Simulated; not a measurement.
Space group P-43m (No. 215). a = 3.831 Å, b = 3.831 Å, c = 3.831 Å, α = 90.00°, β = 90.00°, γ = 90.00°
```tsv
atom	site	symmetry	x	y	z
H	4e	.3m	0.1554	0.1554	0.8446
N	1a	-43m	0.0000	0.0000	0.0000
Cl	1b	-43m	0.5000	0.5000	0.5000
```

Equation of state of this H4NCl structure (not necessarily the ground state), with shape and atoms relaxed at each volume where symmetry leaves them free. The calculation used an electronic-structure code, DFT r2SCAN, scalar-relativistic, plane waves, PAW.

Settings: cutoff 500 eV, Γ-centred mesh 6×6×6 on the computed 6-atom cell, Gaussian smearing of 0.02 eV; no spin polarisation.

```tsv
V (Å³/atom)	E − E(largest V) (meV/atom)	P (GPa)	gap on mesh (eV)
8.811	0.72	1.92	6.05
9.092	-1.69	0.89	5.88
9.374	-2.44	0.03	5.72
9.655	-1.80	-0.71	5.57
9.936	0.00	-1.31	5.42
```

Q: Fit a third-order Birch–Murnaghan equation to E(V).

A: V0 = 9.38 Å³/atom, B0 = 26 GPa, B0' = 5.2.

Cost: 5 runs of about 1.5 core-minutes in all, on Arm Neoverse V1 (shared hosts).